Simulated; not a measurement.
**Cl: a listed cell, distorted in several ways**

Aim: see how energy, forces, stress and gap of Cl answer to further strains and shifts, swapped elements, other functionals. Nothing is relaxed unless a step says so.

Program: an electronic-structure code. Level of theory: DFT PBEsol, scalar-relativistic, plane waves, PAW. These are calculated values, not measurements.

1 further run of the same task is left out (set aside as unsound or not needed).

## (1) The starting structure

Symmetry: Cmce, No. 64, orthorhombic system. Conventional cell: a = 6.240 Å, b = 4.480 Å, c = 8.260 Å, α = 90.00°, β = 90.00°, γ = 90.00°. Around Cl (site symmetry m) lie 1 Cl at 2.02 Å.

Coordinates:

```
Cl
1.0
     3.12000   -2.24000    0.00000
     3.12000    2.24000    0.00000
     0.00000    0.00000    8.26000
Cl
4
Direct
  0.13000 0.87000 0.10000
  0.63000 0.37000 0.40000
  0.87000 0.13000 0.90000
  0.37000 0.63000 0.60000
```

The structure comes from the Crystallography Open Database.

## (2) Functional and cell changed: LDA

What differs from the listed cell: strain xx, yy, zz, yz, xz, xy = -2.8, -6.8, +1.2, +0.0, +0.0, +0.0 %; atoms moved by 0.15 Å root mean square, at most 0.15 Å.

input.yaml

```yaml
crystal:
  lattice:
    - [3.03186, -2.0880832, 0.0]
    - [3.03186, 2.0880832, 0.0]
    - [0.0, 0.0, 8.3588722]
  atoms:
    - { symbol: Cl, position: [0.1002416682, 0.8997583318, 0.1083231811] }
    - { symbol: Cl, position: [0.6002416682, 0.3997583318, 0.3916768189] }
    - { symbol: Cl, position: [0.8997583318, 0.1002416682, 0.8916768189] }
    - { symbol: Cl, position: [0.3997583318, 0.6002416682, 0.6083231811] }
basis:
  ecutwfc: 420
kpoints:
  mp_grid: { grid: [8, 8, 4] }
hamiltonian:
  xc: lda
scf:
  occupations: { method: gaussian, width: 0.02 }
output:
  forces: true
  stress: true
  eigenvalues: true
```

Started as:

```
$ dft run input.yaml --threads 1 --pin off --max-ram 1331MiB --backend cpu --events-out ev --progress --plain --runs-dir out
```

The log of the run (excerpt; [...] marks lines left out):

```text
Warning: RAYON_NUM_THREADS=1 ignored (pool sized by the plan → 1); use --threads N
[...]
Pseudopotentials: kind: paw
Pseudopotential: Cl, paw, valence charge 7, recommended cutoff 420 eV (normal), Cl.paw
Functional definition: SPW92
[...]
Crystal: 4 atoms, lattice volume = 105.836 Å³
Basis set: ecut = 420 eV, 2063 PW (Γ)
Bands: 18, of which v1, the nominal top of the filled ones, is band 14 counted from 1 (13 counted from 0)
Symmetry: 8 space group operations
Space group: Cmce (ITA 64), of the structure as read, at distance tolerance 4.7e-5 Å
k-points: 63 of 256
[...]
SCF iter   1: F=—  HF=-4176.028885 eV  |F-HF|=—  |Δ(HF+E_count)|=         —  Δρ=6.34e-3  dr2=3.16e-2  ethr=1.77e-3  ⟨swp⟩=6.5  Hψ=6236  notcnv=0
[...]
SCF iter   6: F=-4176.020968 eV  HF=-4176.020968 eV  |F-HF|=1.16e-8  |Δ(HF+E_count)|=   3.15e-7  Δρ=4.39e-6  dr2=1.78e-8  ethr=3.57e-10  ⟨swp⟩=5.0  Hψ=4700  notcnv=0
[...]
SCF converged after 6 iterations
Free energy (F): -4176.020968 eV
[...]
E sigma→0 (E₀):  -4176.020968 eV
Fermi energy:    2.203476 eV
[...]
--- Forces (eV/Å), atoms counted from 1 ---
  atom   1  Cl     0.00000000    -0.17797111     0.27212778
  atom   2  Cl     0.00000000    -0.17797111    -0.27212778
  atom   3  Cl     0.00000000     0.17797111    -0.27212778
  atom   4  Cl     0.00000000     0.17797111     0.27212778
[...]
--- Stress (GPa, compression-positive) ---
       -0.668725       0.000000       0.000000
        0.000000      -1.655968       0.000000
        0.000000       0.000000      -1.204194
  P = ⅓ Tr σ = -1.1763 GPa (-11.763 kbar)
--- Band table (eV; the first three rows and the last of 63) ---
  k-point 0: bands = ["-15.8307", "-15.5514", "-11.8094", "-10.9215", "-4.8290", "-3.3022", "-1.6487", "-1.4343", "-1.1215", "-1.1143", "0.3322", "1.0171", "1.1816", "1.2147", "3.1922", "4.3710", "7.4471", "7.5465"]
[...]
```

Run time: 10 s. Hardware: 1 thread of an x86-64 CPU, shared host; peak memory 0.39 GiB.

## (3) A run with other settings

input.yaml, as its differences from that of step 2:

```diff
@@ -17,6 +17,7 @@
 scf:
-  occupations: { method: gaussian, width: 0.02 }
+  occupations: { method: methfessel_paxton, width: 2.0 }
+  max_iter: 100
 output:
   forces: true
+  eigenvalues: true
   stress: true
-  eigenvalues: true
```

Started as:

```
$ dft run input.yaml --threads 1 --pin off --max-ram 1331MiB --backend cpu --events-out ev --progress --plain --runs-dir out
```

The log of the run (excerpt; [...] marks lines left out):

```text
Warning: RAYON_NUM_THREADS=1 ignored (pool sized by the plan → 1); use --threads N
band count auto-derived: 27 (N_el = 28.0; filled up to band 14; 18 by the electrons, moments and atoms)
[...]
[... 3 set-up lines as earlier in the session ...]
[...]
Crystal: 4 atoms, lattice volume = 105.836 Å³
Basis set: ecut = 420 eV, 2063 PW (Γ)
Bands: 27, of which v1, the nominal top of the filled ones, is band 14 counted from 1 (13 counted from 0)
[... 2 set-up lines as earlier in the session ...]
k-points: 63 of 256
[...]
SCF iter   1: F=—  HF=-4175.389087 eV  |F-HF|=—  |Δ(HF+E_count)|=         —  Δρ=7.78e-3  dr2=4.47e-2  ethr=1.77e-3  ⟨swp⟩=5.4  Hψ=8364  notcnv=0
[...]
Free energy (F): -4175.375188 eV
[...]
E sigma→0 (E₀):  -4175.536542 eV
Entropy (-TS):   0.645418 eV (161.355 meV/atom)
Fermi energy:    2.271442 eV
Step filling:    the computed levels leave a gap of 2.0079 eV = 1.0 smearing widths at the electron count; against every level under it full and every level over it empty, smearing changes F+E_penalty+E_count by +647.073 meV and its σ→0 estimate by +485.718 meV
[...]
--- Forces (eV/Å), atoms counted from 1 ---
  atom   1  Cl     0.00000000    -0.17074197     0.38512879
  atom   2  Cl     0.00000000    -0.17074197    -0.38512879
  atom   3  Cl     0.00000000     0.17074197    -0.38512879
  atom   4  Cl     0.00000000     0.17074197     0.38512879
[...]
--- Stress (GPa, compression-positive) ---
       -1.018574       0.000000       0.000000
        0.000000      -1.923381       0.000000
        0.000000       0.000000      -0.625552
  P = ⅓ Tr σ = -1.1892 GPa (-11.892 kbar)
--- Band table (eV; the first three rows and the last of 63) ---
[... band rows left out ...]
[...]
```

Wall time 15 s (1 thread of an x86-64 CPU, shared host); peak memory 0.41 GiB.

## (4) Can this result be trusted?

The program finished normally. Convergence says nothing about whether the input makes sense.

In the input, scf.occupations.method is methfessel_paxton; scf.occupations.width is 2.0. Occupations are smeared over electronvolts, wider than many features of the bands.

The way back: set scf.occupations.method to gaussian and scf.occupations.width to 0.02.

```csv
run,ending,energy change,pressure (GPa),gap (eV),force (eV/Å),cycles,time
step 2,converged,0,-1.2,1.98,0.33,6,10 s
altered,converged,+121.1 meV/atom (σ→0),-1.2,2.01,0.42,7,15 s
```

Changing the smearing moves the energy by +121.1 meV/atom (σ→0 values), and the gap on the mesh goes from 1.98 to 2.01 eV and the largest force goes from 0.33 to 0.42 eV/Å. Cost: 7 SCF cycles against 6, 15 s against 10 s.

## (5) A distortion of lower symmetry

Against the listed cell: strain xx, yy, zz, yz, xz, xy = -0.8, -1.4, +7.9, +0.1, +0.0, +0.0 %; atoms moved by 0.25 Å root mean square, at most 0.27 Å.

input.yaml

```yaml
crystal:
  lattice:
    - [3.09504, -2.2096032, -0.0011648]
    - [3.09504, 2.2096032, 0.0011648]
    - [0.0, 0.0042952, 8.9143572]
  atoms:
    - { symbol: Cl, position: [0.1496850732, 0.8503149268, 0.0752975223] }
    - { symbol: Cl, position: [0.6538879714, 0.3461120286, 0.3693399759] }
    - { symbol: Cl, position: [0.8503149268, 0.1496850732, 0.9247024777] }
    - { symbol: Cl, position: [0.3461120286, 0.6538879714, 0.6306600241] }
basis:
  ecutwfc: 420
kpoints:
  mp_grid: { grid: [8, 8, 4] }
hamiltonian:
  xc: pbesol
scf:
  occupations: { method: gaussian, width: 0.02 }
output:
  forces: true
  stress: true
  eigenvalues: true
```

Started as:

```
$ dft run input.yaml --threads 1 --pin off --max-ram 1331MiB --backend cpu --events-out ev --progress --plain --runs-dir out
```

The log of the run (excerpt; [...] marks lines left out):

```text
Warning: RAYON_NUM_THREADS=1 ignored (pool sized by the plan → 1); use --threads N
[...]
[... 2 set-up lines as earlier in the session ...]
Functional definition: PBEsol
[...]
Crystal: 4 atoms, lattice volume = 121.927 Å³
Basis set: ecut = 420 eV, 2405 PW (Γ), exchange–correlation on 54×54×120 points (8 copies of the dense FFT grid, shifted against one another)
Bands: 18, of which v1, the nominal top of the filled ones, is band 14 counted from 1 (13 counted from 0)
Symmetry: 4 space group operations
Space group: C2/m (ITA 12), of the structure as read, at distance tolerance 5.0e-5 Å
k-points: 78 of 256
[...]
SCF iter   1: F=—  HF=-4241.326626 eV  |F-HF|=—  |Δ(HF+E_count)|=         —  Δρ=5.57e-3  dr2=2.90e-2  ethr=1.77e-3  ⟨swp⟩=6.7  Hψ=7922  notcnv=0
[...]
SCF iter   8: F=-4241.320284 eV  HF=-4241.320284 eV  |F-HF|=1.34e-9  |Δ(HF+E_count)|=   1.98e-7  Δρ=1.52e-6  dr2=4.68e-9  ethr=3.57e-10  ⟨swp⟩=5.3  Hψ=5987  notcnv=0
[...]
SCF converged after 8 iterations
Free energy (F): -4241.320284 eV
[...]
E sigma→0 (E₀):  -4241.320221 eV
Entropy (-TS):   -0.000125 eV (-0.031 meV/atom)
Fermi energy:    0.062125 eV
[...]
--- Forces (eV/Å), atoms counted from 1 ---
  atom   1  Cl     0.00000000    -1.50040645     2.31989421
  atom   2  Cl     0.00000000     1.01392663     1.85222204
  atom   3  Cl     0.00000000     1.50040645    -2.31989421
  atom   4  Cl     0.00000000    -1.01392663    -1.85222204
[...]
--- Stress (GPa, compression-positive) ---
        0.414883       0.000000       0.000000
        0.000000      -0.012206      -7.070978
        0.000000      -7.070983      -4.754863
  P = ⅓ Tr σ = -1.4507 GPa (-14.507 kbar)
--- Band table (eV; the first three rows and the last of 78) ---
  k-point 0: bands = ["-18.3586", "-13.6424", "-12.8975", "-12.4798", "-6.0641", "-3.8922", "-3.3098", "-2.7756", "-1.2725", "-0.7676", "-0.6924", "-0.4189", "-0.2943", "0.0425", "0.1697", "3.1626", "6.5552", "8.0556"]
[...]
```

It took 19 s on 1 thread of an x86-64 CPU, shared host; peak memory 0.44 GiB.

## (6) Changing settings: occupations.method tetrahedron_uncorrected, width left out

input.yaml, as its differences from that of step 5:

```diff
@@ -17,6 +17,6 @@
 scf:
-  occupations: { method: gaussian, width: 0.02 }
+  occupations: { method: tetrahedron_uncorrected }
 output:
   forces: true
+  eigenvalues: true
   stress: true
-  eigenvalues: true
```

Started as:

```
$ dft run input.yaml --threads 1 --pin off --max-ram 1331MiB --backend cpu --events-out ev --progress --plain --runs-dir out
```

The log of the run (excerpt; [...] marks lines left out):

```text
Warning: RAYON_NUM_THREADS=1 ignored (pool sized by the plan → 1); use --threads N
[...]
[... 3 set-up lines as earlier in the session ...]
[...]
Crystal: 4 atoms, lattice volume = 121.927 Å³
Basis set: ecut = 420 eV, 2405 PW (Γ), exchange–correlation on 54×54×120 points (8 copies of the dense FFT grid, shifted against one another)
Bands: 18, of which v1, the nominal top of the filled ones, is band 14 counted from 1 (13 counted from 0)
[... 2 set-up lines as earlier in the session ...]
k-points: 78 of 256
[...]
SCF iter   1: F=—  HF=-4241.326582 eV  |F-HF|=—  |Δ(HF+E_count)|=         —  Δρ=5.57e-3  dr2=2.90e-2  ethr=1.77e-3  ⟨swp⟩=6.8  Hψ=7901  notcnv=0
[...]
SCF iter   8: F=-4241.320254 eV  HF=-4241.320254 eV  |F-HF|=1.94e-9  |Δ(HF+E_count)|=   1.79e-7  Δρ=1.42e-6  dr2=3.80e-9  ethr=3.57e-10  ⟨swp⟩=4.0  Hψ=4993  notcnv=0
[...]
SCF converged after 8 iterations
Free energy (F): -4241.320254 eV
[...]
E sigma→0 (E₀):  -4241.320254 eV
Fermi energy:    0.043706 eV
[...]
--- Forces (eV/Å), atoms counted from 1 ---
  atom   1  Cl     0.00000000    -1.50015164     2.32028992
  atom   2  Cl     0.00000000     1.01547573     1.85581582
  atom   3  Cl     0.00000000     1.50015164    -2.32028992
  atom   4  Cl     0.00000000    -1.01547573    -1.85581582
[...]
--- Stress (GPa, compression-positive) ---
        0.419417       0.000000       0.000000
        0.000000      -0.012177      -7.077482
        0.000000      -7.077485      -4.765361
  P = ⅓ Tr σ = -1.4527 GPa (-14.527 kbar)
--- Band table (eV; the first three rows and the last of 78) ---
  k-point 0: bands = ["-18.3591", "-13.6422", "-12.8975", "-12.4799", "-6.0646", "-3.8928", "-3.3103", "-2.7761", "-1.2730", "-0.7681", "-0.6922", "-0.4186", "-0.2931", "0.0437", "0.1692", "3.1622", "6.5549", "8.0559"]
[...]
```

It took 17 s on 1 thread of an x86-64 CPU, shared host; peak memory 0.43 GiB.

```csv
run,ending,energy change,pressure (GPa),gap (eV),force (eV/Å),cycles,time
step 5,converged,0,-1.5,0.04,2.76,8,19 s
variant,converged,0.0 meV/atom (σ→0),-1.5,0.03,2.76,8,17 s
```

Changing the smearing hardly moves the energy: 0.0 meV/atom.

## (7) Forces of step 5

Sizes of the forces (eV/Å): Cl1 2.76, Cl2 2.11, Cl3 2.76, Cl4 2.11.

## (8) Substitution of an element, cell strained: Cl → F, first probe

What differs from the listed cell: F takes all sites of Cl, and lengths are scaled by 0.735 as a first guess of the size; strain xx, yy, zz, yz, xz, xy = +0.9, +0.9, +0.9, +0.0, +0.0, +0.0 %.

input.yaml

```yaml
crystal:
  lattice:
    - [2.3147876471, -1.6618988235, 0.0]
    - [2.3147876471, 1.6618988235, 0.0]
    - [0.0, 0.0, 6.1282519118]
  atoms:
    - { symbol: F, position: [0.13, 0.87, 0.1] }
    - { symbol: F, position: [0.63, 0.37, 0.4] }
    - { symbol: F, position: [0.87, 0.13, 0.9] }
    - { symbol: F, position: [0.37, 0.63, 0.6] }
basis:
  ecutwfc: 420
kpoints:
  mp_grid: { grid: [6, 6, 4] }
hamiltonian:
  xc: pbesol
scf:
  occupations: { method: gaussian, width: 0.1 }
output:
  forces: true
  stress: true
  eigenvalues: true
```

Started as:

```
$ dft run input.yaml --threads 1 --pin off --max-ram 1331MiB --backend cpu --events-out ev --progress --plain --runs-dir out
```

The log of the run (excerpt; [...] marks lines left out):

```text
[...]
SCF converged after 6 iterations
Free energy (F): -3190.230367 eV
[...]
E sigma→0 (E₀):  -3190.230367 eV
Fermi energy:    -0.735827 eV
[...]
--- Forces (eV/Å), atoms counted from 1 ---
  atom   1  F     -0.00000000     1.43123065    -1.74892493
  atom   2  F     -0.00000000     1.43123065     1.74892493
  atom   3  F      0.00000000    -1.43123065     1.74892493
  atom   4  F      0.00000000    -1.43123065    -1.74892493
[...]
--- Stress (GPa, compression-positive) ---
        4.582711       0.000000       0.000000
        0.000000      -5.580469       0.000000
        0.000000       0.000000     -14.254638
  P = ⅓ Tr σ = -5.0841 GPa (-50.841 kbar)
--- Band table (eV; the first three rows and the last of 39) ---
  k-point 0: bands = ["-25.7523", "-25.3824", "-20.8379", "-20.1358", "-7.9171", "-6.9922", "-4.4816", "-4.2344", "-3.8630", "-3.8389", "-2.4724", "-2.1639", "-1.9013", "-1.8057", "0.2835", "0.9899", "9.1925", "12.4097"]
[...]
```

Wall time 3.1 s (1 thread of an x86-64 CPU, shared host); peak memory 0.32 GiB.

## (9) Substitution of an element, cell strained: Cl → F

input.yaml, as its differences from that of step 8:

```diff
@@ -13,3 +13,3 @@
 kpoints:
-  mp_grid: { grid: [6, 6, 4] }
+  mp_grid: { grid: [10, 10, 6] }
 hamiltonian:
@@ -17,3 +17,3 @@
 scf:
-  occupations: { method: gaussian, width: 0.1 }
+  occupations: { method: gaussian, width: 0.02 }
 output:
```

Started as:

```
$ dft run input.yaml --threads 1 --pin off --max-ram 1331MiB --backend cpu --events-out ev --progress --plain --runs-dir out
```

The log of the run (excerpt; [...] marks lines left out):

```text
Warning: RAYON_NUM_THREADS=1 ignored (pool sized by the plan → 1); use --threads N
[...]
[... 1 set-up line as earlier in the session ...]
Pseudopotential: F, paw, valence charge 7, recommended cutoff 420 eV (normal), F.paw
[... 1 set-up line as earlier in the session ...]
[...]
Crystal: 4 atoms, lattice volume = 47.150 Å³
Basis set: ecut = 420 eV, 923 PW (Γ), exchange–correlation on 40×40×90 points (8 copies of the dense FFT grid, shifted against one another)
Bands: 18, of which v1, the nominal top of the filled ones, is band 14 counted from 1 (13 counted from 0)
[... 1 set-up line as earlier in the session ...]
Space group: Cmce (ITA 64), of the structure as read, at distance tolerance 3.6e-5 Å
k-points: 124 of 600
[...]
SCF iter   1: F=—  HF=-3190.244835 eV  |F-HF|=—  |Δ(HF+E_count)|=         —  Δρ=1.52e-2  dr2=4.25e-2  ethr=1.77e-3  ⟨swp⟩=4.4  Hψ=9194  notcnv=0
[...]
SCF iter   6: F=-3190.230459 eV  HF=-3190.230459 eV  |F-HF|=1.76e-10  |Δ(HF+E_count)|=   2.32e-7  Δρ=1.42e-6  dr2=3.01e-10  ethr=2.44e-10  ⟨swp⟩=1.9  Hψ=7278  notcnv=0
[...]
SCF converged after 6 iterations
Free energy (F): -3190.230459 eV
[...]
E sigma→0 (E₀):  -3190.230459 eV
Fermi energy:    -0.739034 eV
[...]
--- Forces (eV/Å), atoms counted from 1 ---
  atom   1  F      0.00000000     1.43129330    -1.74888539
  atom   2  F      0.00000000     1.43129330     1.74888539
  atom   3  F      0.00000000    -1.43129330     1.74888539
  atom   4  F      0.00000000    -1.43129330    -1.74888539
[...]
--- Stress (GPa, compression-positive) ---
        4.577453       0.000000       0.000000
        0.000000      -5.580162       0.000000
        0.000000       0.000000     -14.262839
  P = ⅓ Tr σ = -5.0885 GPa (-50.885 kbar)
--- Band table (eV; the first three rows and the last of 124) ---
  k-point 0: bands = ["-25.7523", "-25.3823", "-20.8379", "-20.1358", "-7.9171", "-6.9921", "-4.4816", "-4.2344", "-3.8629", "-3.8389", "-2.4723", "-2.1639", "-1.9012", "-1.8056", "0.2836", "0.9899", "9.1925", "12.4097"]
[...]
```

Run time: 8.4 s. Hardware: 1 thread of an x86-64 CPU, shared host; peak memory 0.37 GiB.

(Part 1 of 2 ends here.)
